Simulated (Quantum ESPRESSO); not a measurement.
SiO2, 12 atoms in the cell. The typed cell holds 12 atoms: a = 5.187 Å, b = 8.465 Å, c = 5.227 Å, α = 90.00°, β = 119.22°, γ = 90.00°. The cell comes from a database or a generator and needn't be the stable form of this composition. The cell isn't the ideal one: atoms moved at random, drawn with an rms of 0.05 Å.

```yaml
Program: Quantum ESPRESSO 7.5
Task: single point
Functional: PBE
Potentials_or_basis: SSSP 1.3 efficiency PBE
Cutoff: 748 eV
Density_cutoff: 5987 eV
k_mesh: 6 × 3 × 6
Occupations: fermi-dirac, width 0.05 eV
Spin: no spin polarisation
Mixing_beta: 0.5
Most_SCF_iterations: 120
SCF_threshold: 2.4e-09 Ry
```

Potentials or basis: SSSP 1.3 efficiency PBE.

The run is started by

```sh
$ OMP_NUM_THREADS=1 mpirun -n 2 pw.x -nk 2 -in pw.in > pw.out
```

Hardware: 2 MPI ranks on Arm Neoverse V2 (shared host).

**Question.** How long does it take, and how much memory?

**Answer.** Run time: 4.5 min on 2 MPI ranks on Arm Neoverse V2, on a shared host, peak memory 1.3 GiB a rank. Counts: scf iterations 12, k pools 2, bands 43, k points 56, g dense 210595.
